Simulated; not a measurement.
## BaAl2Si2O8, one structure, two calculations

Cell: a computed structure from the Materials Project (it need not be an observed phase).

```cif
data_structure
_symmetry_space_group_name_H-M 'P 1'
_symmetry_Int_Tables_number 1
_cell_length_a 5.3450
_cell_length_b 5.3450
_cell_length_c 7.9633
_cell_angle_alpha 90.000
_cell_angle_beta 90.000
_cell_angle_gamma 120.000
_cell_volume 197.02
loop_
_atom_site_label
_atom_site_type_symbol
_atom_site_fract_x
_atom_site_fract_y
_atom_site_fract_z
_atom_site_occupancy
Ba1 Ba 0.00000 0.00000 0.00000 1
Al2 Al 0.66667 0.33333 0.70307 1
Al3 Al 0.33333 0.66667 0.29693 1
Si4 Si 0.66667 0.33333 0.28647 1
Si5 Si 0.33333 0.66667 0.71353 1
O6 O 0.66667 0.33333 0.48741 1
O7 O 0.33333 0.66667 0.51259 1
O8 O 0.56237 0.98877 0.79043 1
O9 O 0.42640 0.43763 0.79043 1
O10 O 0.01123 0.57360 0.79043 1
O11 O 0.43763 0.01123 0.20957 1
O12 O 0.57360 0.56237 0.20957 1
O13 O 0.98877 0.42640 0.20957 1
```

Atoms are numbered from 1 in the order listed; like atoms form one site, named after its first atom.

First run. Level of theory: DFT, PBE, plane waves and PAW, scalar-relativistic, 420 eV cutoff, Γ-centred 5×5×3 k-points, Fermi–Dirac smearing 0.02 eV.

```tsv
site	atom	V_zz (10²¹ V/m²)	η
Ba	1	1.16	0.00
Al	2	-0.81	0.00
Si	4	-0.95	0.00
O6	6	7.91	0.00
O8	8	5.62	0.43
```

Second run. The same atoms and settings, except that the functional is r2SCAN and the cutoff is 500 eV.

(1) What does the second run give?

## Answers

(1) 

```json
{"site": "Ba", "atom": "1", "V_zz": "1.14", "η": "0.00", "change of V_zz": "-0.02"}
{"site": "Al", "atom": "2", "V_zz": "-0.82", "η": "0.00", "change of V_zz": "-0.01"}
{"site": "Si", "atom": "4", "V_zz": "-1.00", "η": "0.00", "change of V_zz": "-0.05"}
{"site": "O6", "atom": "6", "V_zz": "7.72", "η": "0.00", "change of V_zz": "-0.19"}
{"site": "O8", "atom": "8", "V_zz": "5.50", "η": "0.39", "change of V_zz": "-0.12"}
```

The largest change of V_zz is on O6, from 7.91 to 7.72. In per cent, |V_zz| changes by -2 on Ba, +1 on Al, +5 on Si, -2 on O (all sites that start above 0.5).

Without spin–orbit coupling (the program notes it for Ba) the gradients can shift by some per cent, and by up to a factor of two, as the program warns.
For the second run: At this cell the principal stresses reach 5 GPa in size with r2SCAN, which can matter for small gradients. The largest force is 0.4 eV/Å, so the atoms aren't at the calculated equilibrium and relaxing them would move these values. With these PAW files V_zz is typically within 2 to 3 % of all-electron values, but misses above 10 % occur on Al.

Of two timed runs behind this (inputs of 13 atoms), the shorter took 14 s of wall time and the longer 32 s, on one thread of Arm Neoverse V1. Launch command: `dft run input.yaml --threads 1 --pin off --max-ram 2560MiB --backend cpu --events-out ev --progress --plain --runs-dir out`. The hosts were shared, and the program was a development build.
